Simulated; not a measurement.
# Na2CdCl4: ²³Na NMR of the central transition

Cell: a Materials Project structure (computed, not necessarily an observed phase).

Space group Pbam (No. 55); a = 7.0048, b = 11.9426, c = 3.9302 Å.

| site | Wyckoff | site symmetry | x | y | z |
| --- | --- | --- | --- | --- | --- |
| Na | 4h | ..m | 0.0880 | 0.6835 | 0.5000 |
| Cd | 2a | ..2/m | 0.5000 | 0.5000 | 0.0000 |
| Cl7 | 4h | ..m | 0.7480 | 0.5438 | 0.5000 |
| Cl9 | 4g | ..m | 0.1259 | 0.2044 | 0.0000 |

One atom of each set is listed.

The numbers come from a DFT calculation (r2SCAN, plane waves and PAW, scalar-relativistic, 500 eV cutoff, Γ-centred 4×3×7 k-points, Fermi–Dirac smearing 0.02 eV).

²³Na has I = 3/2 and Q = 104.0 mb (Pyykkö 2018); at 21.1 T its Larmor frequency is ν₀ = 237.8 MHz. Only the quadrupole interaction is simulated: positions count from each site's isotropic chemical shift, and J coupling is left out, as are shift anisotropy and dipolar coupling, which fast spinning averages.

Simulated pattern of one Na site (fast magic-angle spinning, Gaussian broadening 0.02 kHz):

| offset (kHz) | height |
| --- | --- |
| -0.3743 | 0 |
| -0.3574 | 5 |
| -0.3404 | 9 |
| -0.3234 | 12 |
| -0.3065 | 21 |
| -0.2895 | 25 |
| -0.2726 | 27 |
| -0.2556 | 29 |
| -0.2386 | 32 |
| -0.2217 | 37 |
| -0.2047 | 57 |
| -0.1877 | 100 |
| -0.1708 | 91 |
| -0.1538 | 89 |
| -0.1369 | 93 |
| -0.1199 | 73 |
| -0.1029 | 59 |
| -0.0860 | 51 |
| -0.0690 | 46 |
| -0.0520 | 42 |
| -0.0351 | 39 |
| -0.0181 | 34 |
| -0.0011 | 14 |
| 0.0158 | 1 |

Problem. Which |C_Q| and η does the pattern imply?

Solution. The pattern spans 0.354 kHz before broadening and its centre of gravity is at -0.154 kHz, which fixes P_Q; the places of the horns and steps fix η. That gives P_Q = 1.21 MHz, |C_Q| = 1.12 MHz and η = 0.72. The sign of C_Q can't be read from the pattern.

Time and hardware: the run behind this (14 atoms in its input) took 2 min (wall time) on one thread of Arm Neoverse V1. The command was `dft run input.yaml --threads 1 --pin off --max-ram 2560MiB --backend cpu --events-out ev --progress --plain --runs-dir out`. The host was shared with other jobs. The program was a development build.
